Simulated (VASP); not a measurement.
# InPd (Pm-3m) in VASP: further runs

The runs below take InPd through single point, with r2SCAN.

Program: VASP 6.6.1. These are calculated values, not measurements. Logs are shortened: lines on timing, memory, paths and dates and some standing lists are left out, and cuts for length are marked.

**1. Starting point**

Symmetry: Pm-3m, No. 221, cubic system. Conventional cell: a = 3.272 Å, b = 3.272 Å, c = 3.272 Å, α = 90.00°, β = 90.00°, γ = 90.00°. In (site symmetry m-3m) is surrounded by 8 Pd at 2.83 Å. Pd (site symmetry m-3m) has 8 In at 2.83 Å as nearest neighbours.

The cell comes from a database or a generator and needn't be the stable form of this composition.

**2. Single point, r2SCAN**

File INCAR:

```
  PREC = Accurate
  ENCUT = 400
  EDIFF = 1E-6
  ISMEAR = 0
  SIGMA = 0.15
  LREAL = F
  LASPH = T
  NELM = 100
  ALGO = Normal
  ISIF = 2
  LWAVE = F
  LCHARG = F
  METAGGA = R2SCAN
  LMIXTAU = T
  ADDGRID = F
```

File KPOINTS:

```
regular mesh
0
Gamma
  2 2 2
```

File POSCAR:

```
InPd
1.0
    3.2718847800      0.0000000000      0.0000000000
    0.0000000000      3.2718847800      0.0000000000
    0.0000000000      0.0000000000      3.2718847800
In Pd
1 1
Direct
    0.0000000000      0.0000000000      0.0000000000
    0.5000000000      0.5000000000      0.5000000000
```

Potentials or basis: VASP PAW PBE potentials, release 64 (In_d, Pd).

Launch:

```console
$ cat potpaw_PBE.64/In_d/POTCAR potpaw_PBE.64/Pd/POTCAR > POTCAR
$ mpirun -np 1 vasp_std > vasp.out
```

OUTCAR:

```text
PREC = Accurate
   ENCUT = 400
   EDIFF = 1E-6
   ISMEAR = 0
   LREAL = F
   LASPH = T
   NELM = 100
   ISIF = 2
   METAGGA = R2SCAN

 Found      4 irreducible k-points:

 Following reciprocal coordinates:
            Coordinates               Weight
  0.000000  0.000000  0.000000      1.000000
  0.500000  0.000000  0.000000      3.000000
  0.500000  0.500000  0.000000      3.000000
  0.500000  0.500000  0.500000      1.000000
   k-points           NKPTS =      4   k-points in BZ     NKDIM =      4   number of bands    NBANDS=     15
   number of dos      NEDOS =    301   number of ions     NIONS =      2
   total plane-waves  NPLWV =  13824
   dimension x,y,z NGX =    24 NGY =   24 NGZ =   24
   dimension x,y,z NGXF=    48 NGYF=   48 NGZF=   48
   ions per type =               1   1
   NGX,Y,Z   is equivalent  to a cutoff of  12.19, 12.19, 12.19 a.u.
   NGXF,Y,Z  is equivalent  to a cutoff of  24.39, 24.39, 24.39 a.u.
 SYSTEM =  unknown system
   PREC   = accura    normal or accurate (medium, high low for compatibility)
   ISTART =      0    job   : 0-new  1-cont  2-samecut
   ICHARG =      2    charge: 1-file 2-atom 10-const
   ISPIN  =      1    spin polarized calculation?
   LNONCOLLINEAR =      F non collinear calculations
   LSORBIT =      F    spin-orbit coupling
   LASPH  =      T    aspherical Exc in radial PAW
   ENCUT  =  400.0 eV  29.40 Ry    5.42 a.u.   5.34  5.34  5.34*2*pi/ulx,y,z
   NELM   =    100;   NELMIN=  2; NELMDL= -5     # of ELM steps
   EDIFF  = 0.1E-05   stopping-criterion for ELM
   LREAL  =      F    real-space projection
   EDIFFG = 0.1E-04   stopping-criterion for IOM
   NSW    =      0    number of steps for IOM
   IBRION =     -1    ionic relax: 0-MD 1-quasi-New 2-CG
   NFREE  =      0    steps in history (QN), initial steepest desc. (CG)
   ISIF   =      2    stress and relaxation
   ISYM   =      2    0-nonsym 1-usesym 2-fastsym
   POTIM  = 0.5000    time-step for ionic-motion
   TEBEG  =    0.0;   TEEND  =   0.0 temperature during run
   PSTRESS=    0.0 pullay stress
   NELECT =      23.0000    total number of electrons
   NUPDOWN=      -1.0000    fix difference up-down
   EMIN   =  10.00;   EMAX   =-10.00  energy-range for DOS
   EFERMI =   0.00;   METHOD = LEGACY
   ISMEAR =     0;   SIGMA  =   0.15  broadening in eV -4-tet -1-fermi 0-gaus
   EFERMI_NEDOS =   21; number of points for ismear=-14 and -15
   IALGO  =     38    algorithm
   IMIX   =      4    mixing-type and parameters
     AMIX     =   0.40;   BMIX     =  1.00
     AMIX_MAG =   1.60;   BMIX_MAG =  1.00
  volume/ion in A,a.u.               =      17.51       118.18
  Fermi-wavevector in a.u.,A,eV,Ry     =   1.422938  2.688964 27.548447  2.024754
  Thomas-Fermi vector in A             =   2.543589
   LORBIT       =      0    0 simple, 1 ext, 2 COOP (PROOUT), +10 PAW based schemes
   METAGGA = R2SCAN    functional components
   LHFCALC =     F    Hartree Fock is set to
   AEXX    =    0.0000 exact exchange contribution
   IVDW    =     0    specifies the selected vdW correction
   LEPSILON=     F    determine dielectric tensor
   LRPA    =     F    only Hartree local field effects (RPA)
 non-spin polarized calculation
 Gauss-broadening in eV      SIGMA  =   0.15
  energy-cutoff  :      400.00
  volume of cell :       35.03
 maximum number of plane-waves:       642
 NGX is ok and might be reduce to    24
   NGX = 11   NGY = 11   NGZ = 11

 number of electron      22.9999997 magnetization

 Free energy of the ion-electron system (eV)
  ---------------------------------------------------
  ext. energy  EPLUGINS =         0.00000000
  ---------------------------------------------------
  free energy    TOTEN  =       -46.72222278 eV

  energy without entropy =      -46.69329860  energy(sigma->0) =      -46.70776069

 E-fermi :   9.0187     XC(G=0): -13.2958

 val. band max:        8.9730092384   @ k =   0.5000   0.0000   0.0000
 cond. band min:      10.7376619386   @ k =   0.5000   0.5000   0.5000
 fundamental gap:      1.7646527002
 Fermi energy:         9.0186947676

 k-point     1 :       0.0000    0.0000    0.0000
  band No.  band energies     occupation
      1      -5.0963      2.00000
      2      -5.0963      2.00000
      3      -4.6740      2.00000
      4      -4.6740      2.00000
      5      -4.6740      2.00000
      6      -0.0688      2.00000
      7       6.1787      2.00000
      8       6.1787      2.00000
      9       7.7429      2.00000
     10       7.7429      2.00000
     11       7.7429      2.00000
     12      14.9114      0.00000
     13      14.9114      0.00000
     14      14.9114      0.00000
     15      20.5553      0.00000

 k-point     2 :       0.5000    0.0000    0.0000
  band No.  band energies     occupation
      1      -5.0335      2.00000
      2      -4.7854      2.00000
      3      -4.7854      2.00000
      4      -4.7282      2.00000
      5      -4.6400      2.00000
      6       3.6378      2.00000
      7       4.0620      2.00000
      8       6.2025      2.00000
      9       6.7587      2.00000
     10       6.7587      2.00000
     11       7.6695      2.00000
     12       8.9730      1.33333
     13      20.5000      0.00000
     14      20.5000      0.00000
     15      20.5706      0.00000

 k-point     3 :       0.5000    0.5000    0.0000
  band No.  band energies     occupation
      1      -5.0493      2.00000
      2      -4.8974      2.00000
      3      -4.8222      2.00000
      4      -4.8222      2.00000
      5      -4.4479      2.00000
      6       3.9461      2.00000
      7       6.5280      2.00000
      8       7.3238      2.00000
      9       7.3238      2.00000
     10       7.9479      2.00000
     11       7.9479      2.00000
     12       8.3021      2.00000
     13      11.8956      0.00000
     14      12.9126      0.00000
     15      20.5775      0.00000

 k-point     4 :       0.5000    0.5000    0.5000
  band No.  band energies     occupation
      1      -4.9607      2.00000
      2      -4.9607      2.00000
      3      -4.9607      2.00000
      4      -4.4391      2.00000
      5      -4.4391      2.00000
      6       5.1241      2.00000
      7       5.1241      2.00000
      8       5.1241      2.00000
      9       8.3435      2.00000
     10       8.3435      2.00000
     11      10.7377      0.00000
     12      14.3323      0.00000
     13      14.3323      0.00000
     14      14.3323      0.00000
     15      14.8635      0.00000

------------------------ aborting loop because EDIFF is reached ----------------------------------------

  FORCE on cell =-STRESS in cart. coord.  units (eV):
  Direction    XX          YY          ZZ          XY          YZ          ZX
  --------------------------------------------------------------------------------------
  -------------------------------------------------------------------------------------
  Total       -0.8601574     -0.8601574     -0.8601574      0.0000000      0.0000000     -0.0000000
  in kB      -39.3454512    -39.3454512    -39.3454512      0.0000000      0.0000000     -0.0000000
  external PRESSURE =     -39.3454512 kB  Pullay stress =       0.0000000 kB

 VOLUME and BASIS-vectors are now :
 -----------------------------------------------------------------------------
  energy-cutoff  :      400.00
  volume of cell :       35.03
      direct lattice vectors                 reciprocal lattice vectors
     3.271884780  0.000000000  0.000000000     0.305634234  0.000000000  0.000000000
     0.000000000  3.271884780  0.000000000     0.000000000  0.305634234  0.000000000
     0.000000000  0.000000000  3.271884780     0.000000000  0.000000000  0.305634234

 POSITION                                       TOTAL-FORCE (eV/Angst)
 -----------------------------------------------------------------------------------
      0.00000      0.00000      0.00000         0.000000      0.000000      0.000000
      1.63594      1.63594      1.63594         0.000000      0.000000      0.000000
 -----------------------------------------------------------------------------------
    total drift:                                0.000000      0.000000     -0.000000

  FREE ENERGIE OF THE ION-ELECTRON SYSTEM (eV)
  ---------------------------------------------------
  free  energy   TOTEN  =       -46.7222227813 eV

  energy  without entropy=      -46.6932985963  energy(sigma->0) =      -46.70776069
```

Run time: 8.2 s. Hardware: 1 thread of Intel Xeon 6975P-C (Granite Rapids), shared host; peak memory 0.14 GiB.

These settings aren't checked as converged: the numbers below hold their error.

What came out:

| Quantity | Value |
| --- | --- |
| Free energy | -46.7222 eV |
| Pressure | -3.9 GPa |
| Band gap on the k mesh | none (metal or under the smearing width) |

Caveat: the k mesh is coarse (spacing up to 0.96 Å⁻¹), so the values aren't converged; the PAW data sets were made with another functional, which shifts forces and pressure a little.

**3. Single point, r2SCAN**

INCAR is that of step 2.

KPOINTS is that of step 2.

File POSCAR:

```
InPd
1.0
    3.2718847800      0.0000000000      0.0000000000
    0.0000000000      3.2718847800      0.0000000000
    0.0000000000      0.0000000000      3.2718847800
In Pd
1 1
Direct
    0.0076950000     -0.0345290000      0.0307480000
    0.5133770000      0.5169540000      0.5028010000
```

Potentials or basis: VASP PAW PBE potentials, release 64 (In_d, Pd).

Launch:

```console
$ cat potpaw_PBE.64/In_d/POTCAR potpaw_PBE.64/Pd/POTCAR > POTCAR
$ mpirun -np 1 vasp_std > vasp.out
```

It took 9.7 s on 1 thread of Intel Xeon 6975P-C (Granite Rapids), shared host; peak memory 0.14 GiB.

These settings aren't checked as converged: the numbers below hold their error.

What came out:

| Item | Value |
| --- | --- |
| Free energy | -46.6247 eV |
| Pressure | -1.8 GPa |
| Largest force | 1.039 eV/Å |
| Band gap on the k mesh | none (metal or under the smearing width) |

Caveat: the k mesh is coarse (spacing up to 0.96 Å⁻¹), so the values aren't converged; the PAW data sets were made with another functional, which shifts forces and pressure a little.

**4. Single point, r2SCAN**

INCAR: that of step 3 with these lines changed.

```diff
@@ -1,3 +1,3 @@
   PREC = Accurate
-  ENCUT = 400
+  ENCUT = 200
   EDIFF = 1E-6
```

File KPOINTS:

```
regular mesh
0
Gamma
  3 3 3
```

File POSCAR:

```
InPd
1.0
    3.2718847800      0.0000000000      0.0000000000
    0.0000000000      3.2718847800      0.0000000000
    0.0000000000      0.0000000000      3.2718847800
In Pd
1 1
Direct
    0.0000000000      0.0000000000      0.0000000000
    0.5000000000      0.5000000000      0.5000000000
```

Potentials or basis: VASP PAW PBE potentials, release 64 (In_d, Pd).

Launch:

```console
$ cat potpaw_PBE.64/In_d/POTCAR potpaw_PBE.64/Pd/POTCAR > POTCAR
$ mpirun -np 1 vasp_std > vasp.out
```

OUTCAR:

```text
PREC = Accurate
   ENCUT = 200
   EDIFF = 1E-6
   ISMEAR = 0
   LREAL = F
   LASPH = T
   NELM = 100
   ISIF = 2
   METAGGA = R2SCAN

 Found      4 irreducible k-points:

 Following reciprocal coordinates:
            Coordinates               Weight
  0.000000  0.000000  0.000000      1.000000
  0.333333  0.000000  0.000000      6.000000
  0.333333  0.333333  0.000000     12.000000
  0.333333  0.333333  0.333333      8.000000
   k-points           NKPTS =      4   k-points in BZ     NKDIM =      4   number of bands    NBANDS=     15
   number of dos      NEDOS =    301   number of ions     NIONS =      2
   total plane-waves  NPLWV =   4096
   dimension x,y,z NGX =    16 NGY =   16 NGZ =   16
   dimension x,y,z NGXF=    32 NGYF=   32 NGZF=   32
   ions per type =               1   1
   NGX,Y,Z   is equivalent  to a cutoff of   8.13,  8.13,  8.13 a.u.
   NGXF,Y,Z  is equivalent  to a cutoff of  16.26, 16.26, 16.26 a.u.
 SYSTEM =  unknown system
   PREC   = accura    normal or accurate (medium, high low for compatibility)
   ISTART =      0    job   : 0-new  1-cont  2-samecut
   ICHARG =      2    charge: 1-file 2-atom 10-const
   ISPIN  =      1    spin polarized calculation?
   LNONCOLLINEAR =      F non collinear calculations
   LSORBIT =      F    spin-orbit coupling
   LASPH  =      T    aspherical Exc in radial PAW
   ENCUT  =  200.0 eV  14.70 Ry    3.83 a.u.   3.77  3.77  3.77*2*pi/ulx,y,z
   NELM   =    100;   NELMIN=  2; NELMDL= -5     # of ELM steps
   EDIFF  = 0.1E-05   stopping-criterion for ELM
   LREAL  =      F    real-space projection
   EDIFFG = 0.1E-04   stopping-criterion for IOM
   NSW    =      0    number of steps for IOM
   IBRION =     -1    ionic relax: 0-MD 1-quasi-New 2-CG
   NFREE  =      0    steps in history (QN), initial steepest desc. (CG)
   ISIF   =      2    stress and relaxation
   ISYM   =      2    0-nonsym 1-usesym 2-fastsym
   POTIM  = 0.5000    time-step for ionic-motion
   TEBEG  =    0.0;   TEEND  =   0.0 temperature during run
   PSTRESS=    0.0 pullay stress
   NELECT =      23.0000    total number of electrons
   NUPDOWN=      -1.0000    fix difference up-down
   EMIN   =  10.00;   EMAX   =-10.00  energy-range for DOS
   EFERMI =   0.00;   METHOD = LEGACY
   ISMEAR =     0;   SIGMA  =   0.15  broadening in eV -4-tet -1-fermi 0-gaus
   EFERMI_NEDOS =   21; number of points for ismear=-14 and -15
   IALGO  =     38    algorithm
[... 17 lines left out ...]
 maximum number of plane-waves:       251
 NGX is ok and might be reduce to    16
   NGX =  7   NGY =  7   NGZ =  7

 number of electron      22.9999921 magnetization

 Free energy of the ion-electron system (eV)
  ---------------------------------------------------
  ext. energy  EPLUGINS =         0.00000000
  ---------------------------------------------------
  free energy    TOTEN  =       -46.15671693 eV

  energy without entropy =      -46.12096602  energy(sigma->0) =      -46.13884148

 E-fermi :  10.2958     XC(G=0): -13.2399

 val. band max:       10.2620348504   @ k =   0.3333   0.3333   0.0000
 cond. band min:      12.4539204273   @ k =   0.3333   0.3333   0.0000
 fundamental gap:      2.1918855769
 Fermi energy:        10.2958316773

 k-point     1 :       0.0000    0.0000    0.0000
  band No.  band energies     occupation
      1      -5.2499      2.00000
      2      -5.2499      2.00000
      3      -4.8422      2.00000
      4      -4.8422      2.00000
      5      -4.8422      2.00000
      6      -0.0261      2.00000
      7       6.1832      2.00000
      8       6.1832      2.00000
      9       7.7296      2.00000
     10       7.7296      2.00000
     11       7.7296      2.00000
     12      14.9362      0.00000
     13      14.9362      0.00000
     14      14.9362      0.00000
[... 41 lines left out ...]
      2      -5.0007      2.00000
      3      -5.0007      2.00000
      4      -4.7469      2.00000
      5      -4.7469      2.00000
      6       4.0316      2.00000
      7       5.8950      2.00000
      8       5.8950      2.00000
      9       7.6680      2.00000
     10       7.6680      2.00000
     11       8.6100      2.00000
     12      12.6139      0.00000
     13      13.0950      0.00000
     14      13.0950      0.00000
     15      17.6084      0.00000

------------------------ aborting loop because EDIFF is reached ----------------------------------------

  FORCE on cell =-STRESS in cart. coord.  units (eV):
  Direction    XX          YY          ZZ          XY          YZ          ZX
  --------------------------------------------------------------------------------------
  -------------------------------------------------------------------------------------
  Total       -9.6499791     -9.6499791     -9.6499791     -0.0000000     -0.0000000      0.0000000
  in kB     -441.4107968   -441.4107968   -441.4107968     -0.0000000     -0.0000000      0.0000000
  external PRESSURE =    -441.4107968 kB  Pullay stress =       0.0000000 kB

 VOLUME and BASIS-vectors are now :
 -----------------------------------------------------------------------------
  energy-cutoff  :      200.00
  volume of cell :       35.03
      direct lattice vectors                 reciprocal lattice vectors
     3.271884780  0.000000000  0.000000000     0.305634234  0.000000000  0.000000000
     0.000000000  3.271884780  0.000000000     0.000000000  0.305634234  0.000000000
     0.000000000  0.000000000  3.271884780     0.000000000  0.000000000  0.305634234

 POSITION                                       TOTAL-FORCE (eV/Angst)
 -----------------------------------------------------------------------------------
      0.00000      0.00000      0.00000         0.000000      0.000000      0.000000
      1.63594      1.63594      1.63594         0.000000      0.000000      0.000000
 -----------------------------------------------------------------------------------
    total drift:                                0.000000      0.000000      0.000000

  FREE ENERGIE OF THE ION-ELECTRON SYSTEM (eV)
  ---------------------------------------------------
  free  energy   TOTEN  =       -46.1567169268 eV

  energy  without entropy=      -46.1209660249  energy(sigma->0) =      -46.13884148
```

OSZICAR:

```text
N       E                     dE             d eps       ncg     rms          rms(c)
DAV:   1     0.602307362652E+02    0.60231E+02   -0.69266E+03   120   0.908E+02
DAV:   2    -0.490971884888E+02   -0.10933E+03   -0.10805E+03   134   0.266E+02
DAV:   3    -0.519320987065E+02   -0.28349E+01   -0.28293E+01   148   0.461E+01
DAV:   4    -0.519662506935E+02   -0.34152E-01   -0.34150E-01   157   0.483E+00
DAV:   5    -0.519668718405E+02   -0.62115E-03   -0.62114E-03   155   0.604E-01    0.101E+01
DAV:   6    -0.462600783596E+02    0.57068E+01   -0.65757E+00   127   0.321E+01    0.278E+00
DAV:   7    -0.461301172012E+02    0.12996E+00   -0.61367E-01   127   0.785E+00    0.205E+00
DAV:   8    -0.461417057473E+02   -0.11589E-01   -0.11269E-01   127   0.328E+00    0.111E+00
DAV:   9    -0.461366522550E+02    0.50535E-02   -0.11569E-01   120   0.359E+00    0.284E-01
DAV:  10    -0.461526028293E+02   -0.15951E-01   -0.39709E-02   120   0.234E+00    0.189E-01
DAV:  11    -0.461566877514E+02   -0.40849E-02   -0.26138E-03   134   0.606E-01    0.686E-02
DAV:  12    -0.461563496904E+02    0.33806E-03   -0.28872E-04   148   0.189E-01    0.436E-02
DAV:  13    -0.461566819293E+02   -0.33224E-03   -0.28498E-04   141   0.161E-01    0.370E-02
DAV:  14    -0.461566532517E+02    0.28678E-04   -0.19733E-05   141   0.586E-02    0.259E-02
DAV:  15    -0.461567159995E+02   -0.62748E-04   -0.31946E-05   120   0.676E-02    0.555E-03
DAV:  16    -0.461567169268E+02   -0.92727E-06   -0.21700E-06   109   0.193E-02
   1 F= -.46156717E+02 E0= -.46138841E+02  d E =-.357509E-01
```

stdout:

```text
POSCAR found type information on POSCAR InPd
 POSCAR found :  2 types and       2 ions
 scaLAPACK will be used
 -----------------------------------------------------------------------------
|                                                                             |
|                                                                             |
|     You enforced a specific xc type in the INCAR file but a different       |
|     I HOPE YOU KNOW WHAT YOU ARE DOING!                                     |
|                                                                             |
 -----------------------------------------------------------------------------

 LDA part: xc-table for (None), standard interpolation
 POSCAR, INCAR and KPOINTS ok, starting setup
 FFT: planning ... GRIDC
 FFT: planning ... GRID_SOFT
 FFT: planning ... GRID
 WAVECAR not read
 entering main loop
```

Wall time 6.3 s (1 thread of Intel Xeon 6975P-C (Granite Rapids), shared host); peak memory 0.11 GiB.

The run converged, but a check on its numbers failed (symmetry, net force, bounds or a known fault of this set-up), so they aren't taken as properties of the crystal.

Caveat: the k mesh is coarse (spacing up to 0.64 Å⁻¹), so the values aren't converged; the cutoff lies under the usual one of these potentials, so the numbers hold a large basis-set error; the pressure on the cell as given is tens of GPa; the PAW data sets were made with another functional, which shifts forces and pressure a little.

**5. For comparison**

An earlier run on the cell as given: functional PBE; potentials or basis VASP PAW PBE potentials, release 64 (In_d, Pd); cutoff 520 eV; k mesh 8 × 8 × 8; occupations fermi-dirac, width 0.05 eV; no spin polarisation.

- Pressure: 3.7 GPa
- Band gap on the k mesh: none (metal or under the smearing width)
